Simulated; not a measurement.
# What a change of settings does to a run on ScPt

The cell is COD entry 1537628, as deposited and not checked against the literature; nothing was relaxed. The listed cell was then made from it by scaling, straining or moving an atom.

First run: DFT, PBE, all-electron LAPW, scalar-relativistic.

Command: `dft run input.yaml --threads 1 --pin off --max-ram 2048MiB --backend cpu --events-out ev --progress --plain --runs-dir out` The run took 51 s on 1 thread of Arm Neoverse V1 (shared host), peak memory 0.61 GiB.

```yaml
crystal:
  lattice:
    - [3.27, 0.01635, 0.01635]
    - [0.01635, 3.27, 0.01635]
    - [0.01635, 0.01635, 3.27]
  atoms:
    - { symbol: Sc, position: [0.5, 0.5, 0.5] }
    - { symbol: Pt, position: [0.0, 0.0, 0.0] }
kpoints:
  mp_grid: { grid: [10, 10, 10] }
scf:
  occupations: { method: fermi_dirac, width: 0.05 }
hamiltonian:
  xc: pbe
  pseudopotentials: { kind: all_electron, lapw: { basis_error: 0.00025 } }
output:
  forces: true
  stress: true
  eigenvalues: true
```

Result: converged; pressure 4.73 GPa; 11 SCF iterations.

Spin polarisation is left out, and whether a magnetic state lies lower isn't shown here.

Spin–orbit coupling is left out, though it moves levels of the heavy atoms by tenths of an eV or more.

The input is then changed:

```diff
@@ -11,10 +11,13 @@
 scf:
   occupations: { method: fermi_dirac, width: 0.05 }
+  n_extra_bands: 2
 hamiltonian:
   xc: pbe
   pseudopotentials: { kind: all_electron, lapw: { basis_error: 0.00025 } }
+  hubbard: { sites: [{ species: Sc, l: d, u_eff: 4.0 }], double_counting: amf }
 output:
   forces: true
   stress: true
   eigenvalues: true
+accuracy: medium
```

Predict the outcome of the changed run.

It converged; pressure 4.59 GPa; 11 SCF iterations.
